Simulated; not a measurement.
# Spin–orbit coupling along a family in space group Fm-3m

All-electron LAPW with PBE. Each compound is solved scalar-relativistically and with spin–orbit coupling at one fixed cell (conventional cell and sites; prototypes and MP cells are computed structures that needn't be known phases). Gaps are the smallest over the k mesh and a high-symmetry path, and those under 0.4 eV may close elsewhere:

KBr: a = 6.58 Å, b = 6.58 Å, c = 6.58 Å; K 4a (0.000 0.000 0.000), Br 4b (0.500 0.000 0.000); 6×6×6 mesh, smearing 0.01 eV, COD 1010046, reported, may be off
LiBr: a = 5.49 Å, b = 5.49 Å, c = 5.49 Å; Li 4a (0.000 0.000 0.000), Br 4b (0.500 0.000 0.000); 8×8×8 mesh, smearing 0.03 eV, COD 1011363, reported, may be off
RbBr: a = 6.86 Å, b = 6.86 Å, c = 6.86 Å; Rb 4a (0.000 0.000 0.000), Br 4b (0.500 0.000 0.000); 6×6×6 mesh, smearing 0.02 eV, COD 1010048, reported, may be off
AgBr: a = 5.77 Å, b = 5.77 Å, c = 5.77 Å; Ag 4b (0.500 0.000 0.000), Br 4a (0.000 0.000 0.000); 7×7×7 mesh, smearing 0.03 eV, COD 9011682, reported
CsBr: a = 7.38 Å, b = 7.38 Å, c = 7.38 Å; Cs 4a (0.000 0.000 0.000), Br 4b (0.500 0.000 0.000); 10×10×10 mesh, smearing 0.03 eV, rocksalt type, relaxed by us

```json
{"compound": "KBr", "largest Z": "35", "P scalar (GPa)": "0.8", "P with spin–orbit coupling less P scalar (GPa)": "0.00", "gap scalar (eV)": "4.45", "gap with spin–orbit coupling (eV)": "4.29"}
{"compound": "LiBr", "largest Z": "35", "P scalar (GPa)": "0.3", "P with spin–orbit coupling less P scalar (GPa)": "+0.01", "gap scalar (eV)": "4.96", "gap with spin–orbit coupling (eV)": "?"}
{"compound": "RbBr", "largest Z": "37", "P scalar (GPa)": "1.0", "P with spin–orbit coupling less P scalar (GPa)": "0.00", "gap scalar (eV)": "4.36", "gap with spin–orbit coupling (eV)": "?"}
{"compound": "AgBr", "largest Z": "47", "P scalar (GPa)": "1.5", "P with spin–orbit coupling less P scalar (GPa)": "-0.01", "gap scalar (eV)": "0.68", "gap with spin–orbit coupling (eV)": "?"}
{"compound": "CsBr", "largest Z": "55", "P scalar (GPa)": "0.0", "P with spin–orbit coupling less P scalar (GPa)": "0.00", "gap scalar (eV)": "4.28", "gap with spin–orbit coupling (eV)": "4.12"}
```

(1) Fill in "gap with spin–orbit coupling (eV)" for the row "AgBr".

(2) What belongs in the row "LiBr", column "gap with spin–orbit coupling (eV)"?

(3) Fill in "gap with spin–orbit coupling (eV)" for the row "RbBr".

Answers

(1) 0.59.

(2) 4.79.

(3) 4.20.

Cost: 10 timed runs behind this (inputs of 2 atoms) needed 3.4 s to 2.2 min of wall time each (median 18 s), on one thread of Intel Xeon 6975P-C (Granite Rapids), where recorded. Launch command of the longest: `dft run input.yaml --threads 1 --pin off --max-ram 2048MiB --backend cpu --events-out ev --progress --plain --runs-dir out`. Some hosts were shared with other jobs. The program was a development build.
